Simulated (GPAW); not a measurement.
# AgBr (Fm-3m) in GPAW: a series of runs, part 2 of 2

GPAW 26.7.0. Earlier steps stand in the parts before.

## Step 5: Density of states, PBEsol+U

run.py

```python
import numpy as np
from ase.dft.bandgap import bandgap
from ase.io import read, write
from ase.units import GPa
from gpaw import GPAW, PW, setup_paths

setup_paths.insert(0, '.')

atoms = read('POSCAR')

calc = GPAW(mode=PW(600),
            xc='PBEsol',
            kpts={'size': (8, 8, 8), 'gamma': True},
            occupations={'name': 'fermi-dirac', 'width': 0.05},
            setups={'Ag': ':d,6.0'},
            nbands=23,
            convergence={'density': 1e-05, 'energy': 1e-05},
            maxiter=150,
            txt='gpaw.txt')
atoms.calc = calc
energy = atoms.get_potential_energy()
forces = atoms.get_forces()
stress = atoms.get_stress()
calc.write('gs.gpw')
write('result.traj', atoms)
print(f'Energy: {energy:.6f} eV')
print('Forces (eV/A):')
print(forces.round(4))
print('Stress (GPa):', (stress / GPa).round(3))
print('Fermi level:', round(calc.get_fermi_level(), 4), 'eV')
print(f'Gap: {bandgap(calc)[0]:.4f} eV, direct: {bandgap(calc, direct=True)[0]:.4f} eV')

dense = calc.fixed_density(kpts={'size': (12, 12, 12), 'gamma': True}, update_fermi_level=True,
                           nbands=35, convergence={'bands': 'CBM+6.0', 'eigenstates': 1e-6}, txt='dos.txt')
ef = dense.get_fermi_level()
dos = dense.dos(shift_fermi_level=False)
energies = np.linspace(ef - 14, ef + 6, 401)
spins = [None]
columns = [energies] + [dos.raw_dos(energies, spin=s, width=0.1) for s in spins]
for symbol, l in [('Ag', 0), ('Ag', 1), ('Ag', 2), ('Br', 0), ('Br', 1), ('Br', 2)]:
    for s in spins:
        columns.append(sum(dos.raw_pdos(energies, a=a.index, l=l, spin=s, width=0.1)
                           for a in atoms if a.symbol == symbol))
np.savetxt('dos.dat', np.array(columns).T, fmt='%.4f')
print('Fermi level on the dense mesh:', round(ef, 4), 'eV')
```

POSCAR

```
AgBr
1.0
    0.0000000000      2.8701500000      2.8701500000
    2.8701500000      0.0000000000      2.8701500000
    2.8701500000      2.8701500000      0.0000000000
Ag Br
1 1
Direct
    0.0000000000      0.0000000000      0.0000000000
    0.5000000000      0.5000000000      0.5000000000
```

Potentials or basis: PAW data sets generated in the run's folder for this functional, pw.

Command:

```bash
> gpaw-setup -f PBEsol Ag Br
> OMP_NUM_THREADS=1 python run.py
```

gpaw.txt:

```text
__  _  _
 | _ |_)|_||  |
 |__||  | ||/\| - 26.7.0

Input parameters:
  mode=PW(ecut=600.0),
  convergence={'density': 1e-05, 'energy': 1e-05},
  kpts=MonkhorstPack(size=(8, 8, 8), gamma=True),
  maxiter=150,
  nbands=23,
  occupations=Occupations(name='fermi-dirac', width=0.05),
  setups={'Ag': ':d,6.0'},
  xc=XC(name='PBEsol')

Diagonalizing LCAO Hamiltonian
Converting LCAO to pw mode

                Br

       Ag

Atoms  # Å, Bohr magnetons
|   | symbol |        x |        y |        z |    initial magnetic moments |
|---|--------|----------|----------|----------|-----------------------------|
| 0 |     Ag | 0.000000 | 0.000000 | 0.000000 | ( 0.0000,  0.0000,  0.0000) |
| 1 |     Br | 2.870150 | 2.870150 | 2.870150 | ( 0.0000,  0.0000,  0.0000) |

Unit cell  # Å
| periodic |        x |        y |        z |  lengths |    angles |
|----------|----------|----------|----------|----------|-----------|
|      yes | 0.000000 | 2.870150 | 2.870150 | 4.059005 | 60.000000 |
|      yes | 2.870150 | 0.000000 | 2.870150 | 4.059005 | 60.000000 |
|      yes | 2.870150 | 2.870150 | 0.000000 | 4.059005 | 60.000000 |

Number of symmetries: 48
Symmetry operations  # r_c * U_cc + t_c -> r_c
|    | kind |            matrix            |
|----|------|------------------------------|
|  0 |  σ   |  1, 0, 0,  1, 0,-1,  1,-1, 0 |
|  1 |  C2  |  1, 0, 0,  1,-1, 0,  1, 0,-1 |
|  2 |  E   |  1, 0, 0,  0, 1, 0,  0, 0, 1 |
|  3 |  σ   |  1, 0, 0,  0, 0, 1,  0, 1, 0 |
|  4 |  C4  |  1, 0,-1,  1, 0, 0,  1,-1, 0 |
|  5 |  S6  |  1, 0,-1,  1,-1, 0,  1, 0, 0 |
|  6 |  σ   |  1, 0,-1,  0, 1,-1,  0, 0,-1 |
|  7 |  C3  |  1, 0,-1,  0, 0,-1,  0, 1,-1 |
|  8 |  S6  |  1,-1, 0,  1, 0, 0,  1, 0,-1 |
|  9 |  C4  |  1,-1, 0,  1, 0,-1,  1, 0, 0 |
| 10 |  C3  |  1,-1, 0,  0,-1, 1,  0,-1, 0 |
| 11 |  σ   |  1,-1, 0,  0,-1, 0,  0,-1, 1 |
| 12 |  σ   |  0, 1, 0,  1, 0, 0,  0, 0, 1 |
| 13 |  C4  |  0, 1, 0,  0, 1,-1, -1, 1, 0 |
| 14 |  C3  |  0, 1, 0,  0, 0, 1,  1, 0, 0 |
| 15 |  S6  |  0, 1, 0, -1, 1, 0,  0, 1,-1 |
| 16 |  C2  |  0, 1,-1,  1, 0,-1,  0, 0,-1 |
| 17 |  σ   |  0, 1,-1,  0, 1, 0, -1, 1, 0 |
| 18 |  S4  |  0, 1,-1,  0, 0,-1,  1, 0,-1 |
| 19 |  C4  |  0, 1,-1, -1, 1, 0,  0, 1, 0 |
| 20 |  C3  |  0, 0, 1,  1, 0, 0,  0, 1, 0 |
| 21 |  σ   |  0, 0, 1,  0, 1, 0,  1, 0, 0 |
| 22 |  S6  |  0, 0, 1,  0,-1, 1, -1, 0, 1 |
| 23 |  C4  |  0, 0, 1, -1, 0, 1,  0,-1, 1 |
| 24 |  S4  |  0, 0,-1,  1, 0,-1,  0, 1,-1 |
| 25 |  C3  |  0, 0,-1,  0, 1,-1,  1, 0,-1 |
| 26 |  C2  |  0, 0,-1,  0,-1, 0, -1, 0, 0 |
| 27 |  S6  |  0, 0,-1, -1, 0, 0,  0,-1, 0 |
| 28 |  S4  |  0,-1, 1,  1,-1, 0,  0,-1, 0 |
| 29 |  C4  |  0,-1, 1,  0, 0, 1, -1, 0, 1 |
| 30 |  C2  |  0,-1, 1,  0,-1, 0,  1,-1, 0 |
| 31 |  σ   |  0,-1, 1, -1, 0, 1,  0, 0, 1 |
| 32 |  C3  |  0,-1, 0,  1,-1, 0,  0,-1, 1 |
| 33 |  S6  |  0,-1, 0,  0, 0,-1, -1, 0, 0 |
[... 114 lines left out ...]
Reference energy: -215384.324141  # eV

eigensolver:
  PPCG
  Converge bands: occupied
  niter=2

density mixing:
  MSR1-Mixer
  Pratt-step length: 0.05
  Maximum mixing coefficient: 0.75
  Old densities: 10
  SVD Regularization: 0.005
  Good broyden scale: 1.0
  Trust region scale: 1.0
  Backstep threshold: 4.0
  History deletion threshold: 6.0
  Fourier metric: weight=20.0, sigma=0.015

occupation numbers:
  Fermi-Dirac:
    width: 0.0500  # eV

poisson solver:
  ecut: 4800.0  # eV

xc functional:
  name: PBEsol with 2 nearest neighbor stencil

convergence criteria:
- Maximum integral of absolute [dens]ity change: 1e-05 electrons / valence electron
- Maximum [total energy] change in last 3 cyles: 1e-05 eV / valence electron
- Maximum integral of absolute [eigenst]ate change: 4e-08 eV^2 / valence electron
maximum number of iterations: 150

SCF iterations
|iter     | |      energy | eigst |  dens |
|---------|-|-------------|-------|-------|
|iter:   1| |   -6.065696 | -0.53 |       |
|iter:   2| |   -6.050479 | -3.11 | -1.50 |
|iter:   3| |   -5.994383 | -2.83 | -1.54 |
|iter:   4| |   -5.996081 | -4.03 | -2.28 |
|iter:   5| |   -5.996839 | -4.59 | -2.50 |
|iter:   6| |   -5.996906 | -5.65 | -3.20 |
|iter:   7| |   -5.996909c| -7.29 | -3.80 |
|iter:   8| |   -5.996909c| -8.45c| -5.03c|

Converged in 8 steps
Energy contributions relative to reference atoms: (reference = -215384.324141)

Energy contributions:
  Kinetic:          39.443710
  Coulomb:         -35.224814
  Zero:             -0.301721
  External:          0.000000
  Xc:               -9.914084
  Entropy:          -0.000000
  Spinorbit:         0.000000
  ----------------------------
  Free energy:      -5.996909
  Extrapolated:     -5.996909

dipole moment: (-17.285373, -17.285373, -17.285373)  # |e|*Ang

Fermi level: 4.033
Eigenvalues  # (at kpt = [0.000, 0.000, 0.000])
| band index |      eig [eV] | occ [0-2] |
|------------|---------------|-----------|
|          0 |       -48.067 |     2.000 |
|        ... |               |           |
|          4 |        -0.794 |     2.000 |
|          5 |        -0.794 |     2.000 |
|          6 |        -0.698 |     2.000 |
|          7 |        -0.698 |     2.000 |
|          8 |        -0.698 |     2.000 |
|          9 |         2.008 |     2.000 |
[... 8 lines left out ...]
|         18 |        16.019 |     0.000 |
|         19 |        16.019 |     0.000 |
|        ... |               |           |
|         22 |        21.581 |     0.000 |

Gap: 1.504 eV
Transition (v -> c):
  (s=0, k=28, n=11, [0.50, 0.50, 0.50]) -> (s=0, k=0, n=12, [0.00, 0.00, 0.00])
Direct/indirect transitions are different
Direct gap: 2.701 eV
Transition at: (s=0, k=0, n=11, [0.00, 0.00, 0.00])

Forces  # eV/Ang
|        x |        y |       z |
|----------|----------|---------|
| -0.00000 |  0.00000 | 0.00000 |  # Ag   0
| -0.00000 | -0.00000 | 0.00000 |  # Br   1

Stress tensor  # eV/Ang^3
|         x |         y |         z |
|-----------|-----------|-----------|
|  0.001999 |  0.000000 | -0.000000 |
|  0.000000 |  0.001999 | -0.000000 |
| -0.000000 | -0.000000 |  0.001999 |

# Writing to gs.gpw (mode='')
```

stdout:

```text
Energy: -5.996909 eV
Forces (eV/A):
[[-0.  0.  0.]
 [-0. -0.  0.]]
Stress (GPa): [ 0.32  0.32  0.32 -0.   -0.    0.  ]
Fermi level: 4.0333 eV
Gap: 1.5038 eV, direct: 2.7011 eV
Fermi level on the dense mesh: 4.0542 eV
```

dos.txt:

```text
Diagonalizing LCAO Hamiltonian
Converting LCAO to pw mode
convergence criteria:
- Maximum integral of absolute [eigenst]ate change: 1e-06 eV^2 / valence electron
maximum number of iterations: 150

SCF iterations
|iter     | |      energy | eigst |  dens |
|---------|-|-------------|-------|-------|
|iter:   1| |             | +0.18 |       |
|iter:   2| |             | -2.24 |       |
|iter:   3| |             | -4.69 |       |
|iter:   4| |             | -6.43c|       |
SCF steps: 4
  __  _  _
 | _ |_)|_||  |
 |__||  | ||/\| - 26.7.0

Input parameters:
  mode=PW(ecut=600.0),
  convergence={'bands': 'CBM+6.0', 'eigenstates': 1e-06},
  gpts=array([24, 24, 24]),
  kpts=MonkhorstPack(size=(12, 12, 12), gamma=True),
  maxiter=150,
  nbands=35,
  occupations=Occupations(name='fermi-dirac', width=0.05),
  setups={'Ag': ':d,6.0'},
  xc=XC(name='PBEsol')
```

What came out:

| Property | Result |
| --- | --- |
| Free energy | -5.9969 eV |
| Pressure | -0.3 GPa |
| Band gap on the k mesh | 1.50 eV, indirect (least direct gap 2.70 eV) |

States per cell in windows of 0.5 eV (zero at the valence-band top; states under -8 eV left out):
```
from (eV)  total
     -8.0   0.00
     -7.5   0.00
     -7.0   0.00
     -6.5   0.00
     -6.0   0.00
     -5.5   0.01
     -5.0   2.58
     -4.5   3.20
     -4.0   4.19
     -3.5   0.11
     -3.0   1.51
     -2.5   0.82
     -2.0   0.87
     -1.5   1.05
     -1.0   0.91
     -0.5   0.74
      0.0   0.02
      0.5   0.00
      1.0   0.00
      1.5   0.01
      2.0   0.02
      2.5   0.09
      3.0   0.19
      3.5   0.24
      4.0   0.44
      4.5   0.61
      5.0   0.36
      5.5   0.13
```

## Step 6: Density of states, PBEsol+U

Changes to run.py since step 5:

```diff
@@ -14,3 +14,3 @@
             occupations={'name': 'fermi-dirac', 'width': 0.05},
-            setups={'Ag': ':d,6.0'},
+            setups={'Ag': ':d,8.0'},
             nbands=23,
```

POSCAR is that of step 5.

Potentials or basis: PAW data sets generated in the run's folder for this functional, pw.

Command:

```bash
> gpaw-setup -f PBEsol Ag Br
> OMP_NUM_THREADS=1 python run.py
```

gpaw.txt:

```text
__  _  _
 | _ |_)|_||  |
 |__||  | ||/\| - 26.7.0

Input parameters:
  mode=PW(ecut=600.0),
  convergence={'density': 1e-05, 'energy': 1e-05},
  kpts=MonkhorstPack(size=(8, 8, 8), gamma=True),
  maxiter=150,
  nbands=23,
  occupations=Occupations(name='fermi-dirac', width=0.05),
  setups={'Ag': ':d,8.0'},
  xc=XC(name='PBEsol')

Diagonalizing LCAO Hamiltonian
Converting LCAO to pw mode

                Br

       Ag

Atoms  # Å, Bohr magnetons
|   | symbol |        x |        y |        z |    initial magnetic moments |
|---|--------|----------|----------|----------|-----------------------------|
| 0 |     Ag | 0.000000 | 0.000000 | 0.000000 | ( 0.0000,  0.0000,  0.0000) |
| 1 |     Br | 2.870150 | 2.870150 | 2.870150 | ( 0.0000,  0.0000,  0.0000) |

Unit cell  # Å
| periodic |        x |        y |        z |  lengths |    angles |
|----------|----------|----------|----------|----------|-----------|
|      yes | 0.000000 | 2.870150 | 2.870150 | 4.059005 | 60.000000 |
|      yes | 2.870150 | 0.000000 | 2.870150 | 4.059005 | 60.000000 |
|      yes | 2.870150 | 2.870150 | 0.000000 | 4.059005 | 60.000000 |

Number of symmetries: 48
Symmetry operations  # r_c * U_cc + t_c -> r_c
|    | kind |            matrix            |
|----|------|------------------------------|
|  0 |  σ   |  1, 0, 0,  1, 0,-1,  1,-1, 0 |
|  1 |  C2  |  1, 0, 0,  1,-1, 0,  1, 0,-1 |
|  2 |  E   |  1, 0, 0,  0, 1, 0,  0, 0, 1 |
|  3 |  σ   |  1, 0, 0,  0, 0, 1,  0, 1, 0 |
|  4 |  C4  |  1, 0,-1,  1, 0, 0,  1,-1, 0 |
|  5 |  S6  |  1, 0,-1,  1,-1, 0,  1, 0, 0 |
|  6 |  σ   |  1, 0,-1,  0, 1,-1,  0, 0,-1 |
|  7 |  C3  |  1, 0,-1,  0, 0,-1,  0, 1,-1 |
|  8 |  S6  |  1,-1, 0,  1, 0, 0,  1, 0,-1 |
|  9 |  C4  |  1,-1, 0,  1, 0,-1,  1, 0, 0 |
| 10 |  C3  |  1,-1, 0,  0,-1, 1,  0,-1, 0 |
| 11 |  σ   |  1,-1, 0,  0,-1, 0,  0,-1, 1 |
| 12 |  σ   |  0, 1, 0,  1, 0, 0,  0, 0, 1 |
| 13 |  C4  |  0, 1, 0,  0, 1,-1, -1, 1, 0 |
| 14 |  C3  |  0, 1, 0,  0, 0, 1,  1, 0, 0 |
| 15 |  S6  |  0, 1, 0, -1, 1, 0,  0, 1,-1 |
| 16 |  C2  |  0, 1,-1,  1, 0,-1,  0, 0,-1 |
| 17 |  σ   |  0, 1,-1,  0, 1, 0, -1, 1, 0 |
| 18 |  S4  |  0, 1,-1,  0, 0,-1,  1, 0,-1 |
| 19 |  C4  |  0, 1,-1, -1, 1, 0,  0, 1, 0 |
| 20 |  C3  |  0, 0, 1,  1, 0, 0,  0, 1, 0 |
| 21 |  σ   |  0, 0, 1,  0, 1, 0,  1, 0, 0 |
| 22 |  S6  |  0, 0, 1,  0,-1, 1, -1, 0, 1 |
| 23 |  C4  |  0, 0, 1, -1, 0, 1,  0,-1, 1 |
| 24 |  S4  |  0, 0,-1,  1, 0,-1,  0, 1,-1 |
| 25 |  C3  |  0, 0,-1,  0, 1,-1,  1, 0,-1 |
| 26 |  C2  |  0, 0,-1,  0,-1, 0, -1, 0, 0 |
| 27 |  S6  |  0, 0,-1, -1, 0, 0,  0,-1, 0 |
| 28 |  S4  |  0,-1, 1,  1,-1, 0,  0,-1, 0 |
| 29 |  C4  |  0,-1, 1,  0, 0, 1, -1, 0, 1 |
| 30 |  C2  |  0,-1, 1,  0,-1, 0,  1,-1, 0 |
| 31 |  σ   |  0,-1, 1, -1, 0, 1,  0, 0, 1 |
| 32 |  C3  |  0,-1, 0,  1,-1, 0,  0,-1, 1 |
[... 115 lines left out ...]
Reference energy: -215384.324141  # eV

eigensolver:
  PPCG
  Converge bands: occupied
  niter=2

density mixing:
  MSR1-Mixer
  Pratt-step length: 0.05
  Maximum mixing coefficient: 0.75
  Old densities: 10
  SVD Regularization: 0.005
  Good broyden scale: 1.0
  Trust region scale: 1.0
  Backstep threshold: 4.0
  History deletion threshold: 6.0
  Fourier metric: weight=20.0, sigma=0.015

occupation numbers:
  Fermi-Dirac:
    width: 0.0500  # eV

poisson solver:
  ecut: 4800.0  # eV

xc functional:
  name: PBEsol with 2 nearest neighbor stencil

convergence criteria:
- Maximum integral of absolute [dens]ity change: 1e-05 electrons / valence electron
- Maximum [total energy] change in last 3 cyles: 1e-05 eV / valence electron
- Maximum integral of absolute [eigenst]ate change: 4e-08 eV^2 / valence electron
maximum number of iterations: 150

SCF iterations
|iter     | |      energy | eigst |  dens |
|---------|-|-------------|-------|-------|
|iter:   1| |   -6.324997 | -0.40 |       |
|iter:   2| |   -6.296129 | -2.99 | -1.44 |
|iter:   3| |   -6.196623 | -2.73 | -1.47 |
|iter:   4| |   -6.199453 | -3.92 | -2.24 |
|iter:   5| |   -6.200855 | -4.52 | -2.45 |
|iter:   6| |   -6.201018 | -5.56 | -3.03 |
|iter:   7| |   -6.201020c| -7.45c| -3.86 |
|iter:   8| |   -6.201020c| -7.73c| -4.53 |
|iter:   9| |   -6.201020c| -8.75c| -5.40c|

Converged in 9 steps
Energy contributions relative to reference atoms: (reference = -215384.324141)

Energy contributions:
  Kinetic:          49.572272
  Coulomb:         -43.884523
  Zero:             -0.415769
  External:          0.000000
  Xc:              -11.473000
  Entropy:          -0.000000
  Spinorbit:         0.000000
  ----------------------------
  Free energy:      -6.201020
  Extrapolated:     -6.201020

dipole moment: (-17.188719, -17.188719, -17.188719)  # |e|*Ang

Fermi level: 3.944
Eigenvalues  # (at kpt = [0.000, 0.000, 0.000])
| band index |      eig [eV] | occ [0-2] |
|------------|---------------|-----------|
|          0 |       -47.607 |     2.000 |
|        ... |               |           |
|          4 |        -1.552 |     2.000 |
|          5 |        -1.552 |     2.000 |
|          6 |        -1.429 |     2.000 |
|          7 |        -1.429 |     2.000 |
|          8 |        -1.429 |     2.000 |
|          9 |         1.988 |     2.000 |
[... 8 lines left out ...]
|         18 |        16.103 |     0.000 |
|         19 |        16.103 |     0.000 |
|        ... |               |           |
|         22 |        21.655 |     0.000 |

Gap: 1.770 eV
Transition (v -> c):
  (s=0, k=28, n=11, [0.50, 0.50, 0.50]) -> (s=0, k=0, n=12, [0.00, 0.00, 0.00])
Direct/indirect transitions are different
Direct gap: 2.774 eV
Transition at: (s=0, k=0, n=11, [0.00, 0.00, 0.00])

Forces  # eV/Ang
|        x |        y |        z |
|----------|----------|----------|
| -0.00000 | -0.00000 | -0.00000 |  # Ag   0
|  0.00000 |  0.00000 |  0.00000 |  # Br   1

Stress tensor  # eV/Ang^3
|         x |         y |         z |
|-----------|-----------|-----------|
|  0.000048 | -0.000000 | -0.000000 |
| -0.000000 |  0.000048 | -0.000000 |
| -0.000000 | -0.000000 |  0.000048 |

# Writing to gs.gpw (mode='')
```

stdout:

```text
Energy: -6.201020 eV
Forces (eV/A):
[[-0. -0. -0.]
 [ 0.  0.  0.]]
Stress (GPa): [ 0.008  0.008  0.008 -0.    -0.    -0.   ]
Fermi level: 3.9441 eV
Gap: 1.7702 eV, direct: 2.7743 eV
Fermi level on the dense mesh: 3.9739 eV
```

Results:

```yaml
Free_energy: -6.2010 eV
Pressure: 0.0 GPa
Band_gap_on_the_k_mesh: 1.77 eV, indirect (least direct gap 2.77 eV)
```

Levels at points of the mesh, in eV from the valence-band top:
```tsv
k point	band 8	band 9	band 10	band 11	band 12	band 13	band 14	band 15	band 16	band 17
(0.00, 0.00, 0.00)	-4.42	-4.42	-1.00	-1.00	-1.00	1.77	10.50	10.50	10.50	11.92
(0.50, 0.50, 0.00)	-4.13	-4.07	-3.35	-1.90	-1.90	2.86	7.48	9.98	12.19	12.19
(0.50, 0.50, 0.50)	-4.22	-4.22	-3.05	0.00	0.00	4.65	7.84	7.84	7.86	12.90
```

States per cell in windows of 1 eV (zero at the valence-band top; states under -8 eV left out):
```csv
from (eV),total
-8.0,0.00
-7.0,0.00
-6.0,1.26
-5.0,8.73
-4.0,0.20
-3.0,2.06
-2.0,1.93
-1.0,1.78
0.0,0.03
1.0,0.00
2.0,0.05
3.0,0.33
4.0,0.87
5.0,0.74
```

A k mesh can miss the band edges.

## Step 7: The runs side by side

| U | gap on the mesh (eV) | pressure (GPa) |
| --- | --- | --- |
| Ag d U = 3 eV | 1.04 | -0.9 |
| Ag d U = 4 eV | 1.20 | -0.7 |
| Ag d U = 5 eV | 1.36 | -0.5 |
| Ag d U = 6 eV | 1.50 | -0.3 |
| Ag d U = 8 eV | 1.77 | 0.0 |

Alike in all rows: task density of states; level PBEsol+U; potentials or basis PAW data sets generated in the run's folder for this functional, pw; no spin polarisation; cell as given; k mesh 8 × 8 × 8; cutoff (eV) 600; smearing fermi-dirac 0.05 eV.

On the cell as given the gap runs from 1.04 eV (PBEsol+U) to 1.77 eV (PBEsol+U).

Total energies depend on the potentials used, so only differences within one code and one set of settings carry meaning.
